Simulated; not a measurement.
Crystal: WC (Qusongite).

```
W C
1.0
     2.90650    0.00000    0.00000
    -1.45325    2.51710    0.00000
     0.00000    0.00000    2.83660
W C
1 1
Direct
  0.00000 0.00000 0.00000
  0.66667 0.33333 0.50000
```

Base run:

```yaml
Program: an electronic-structure code
Functional: PBE
Potentials_or_basis: all-electron LAPW, scalar-relativistic
Cutoff: 335 eV
Density_cutoff: 1339 eV
Basis_error_allowed: 0.001 eV/atom
k_mesh: 10 × 10 × 9
Occupations: fermi-dirac, width 0.05 eV
Spin: no spin polarisation
```

Its results: pressure 5.7 GPa.

Question: After a change of settings the same cell gave: pressure -9.7 GPa. Which change was it?
A. occupations from fermi-dirac, width 0.05 eV to gaussian, width 0.016 eV
B. functional from PBE to PBEsol; potentials or basis from all-electron LAPW, scalar-relativistic to all-electron LAPW, inner shells corrected to Dirac's equation
C. functional from PBE to LDA
D. functional from PBE to PBEsol; hubbard terms from none to W d U = 8 eV

Answer: C.

LDA binds more tightly than PBE, so the same cell stands under less pressure.

Not every run made on this cell is shown here.

Cost: 15 timed runs behind this (inputs of 2 atoms) needed 9.1 to 62 s of wall time each (median 25 s), on one thread of various AMD EPYC, Arm Neoverse and Intel Xeon processors. The hosts were shared, so the times are rough. The program was a development build.
